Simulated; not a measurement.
SnClF (P4/nmm), random displacements

Method: DFT PBEsol, scalar-relativistic, plane waves, PAW. Settings: plane waves to 420 eV, k-mesh 8×8×4 (Γ-centred), Gaussian smearing 0.05 eV. No spin polarisation. Energies are free energies at this smearing, counted from the undisturbed cell; pressure is positive in compression.

The starting cell (relaxed at this level; it needn't be the usual structure):

```xyz
6
Lattice="3.9713 0.0000 0.0000 0.0000 3.9713 0.0000 0.0000 0.0000 7.2420" Properties=species:S:1:pos:R:3 pbc="T T T"
Sn    0.0000    1.9856    5.7642
Sn    1.9856    0.0000    1.4778
Cl    1.9856    0.0000    4.7163
Cl    0.0000    1.9856    2.5257
F     1.9856    1.9856    0.0000
F     0.0000    0.0000    0.0000
```

The atoms are displaced (Å, in the unstrained cell):

| atom | ux | uy | uz |
| --- | --- | --- | --- |
| Sn1 | -0.039 | -0.034 | 0.002 |
| Sn2 | -0.090 | 0.384 | 0.042 |
| Cl3 | -0.031 | -0.229 | -0.042 |
| Cl4 | 0.128 | 0.005 | 0.032 |
| F5 | 0.011 | -0.044 | 0.071 |
| F6 | 0.020 | -0.081 | -0.104 |

Strain (Voigt, engineering shear): (-0.0458, -0.0640, 0.0183, -0.0672, 0.0794, 0.0319).

Q: What are the energy change, the stress and the forces?

A: ΔE = 142.4 meV/atom; stress (xx, yy, zz, yz, xz, xy; compression positive) (13.58, 14.38, 8.41, 2.27, -4.85, -4.05) GPa; gap on the mesh 1.86 eV.
| atom | Fx (eV/Å) | Fy | Fz |
| --- | --- | --- | --- |
| Sn1 | 0.01 | -0.16 | -0.28 |
| Sn2 | 1.15 | -1.59 | -0.29 |
| Cl3 | 0.35 | 0.19 | -0.21 |
| Cl4 | -1.55 | 1.19 | 0.80 |
| F5 | -0.20 | 0.06 | -0.39 |
| F6 | 0.23 | 0.31 | 0.38 |

Cost: 1 run of about 1.8 core-minutes, on Intel Xeon Processor @ 2.50GHz (Skylake/Cascade Lake) (shared hosts).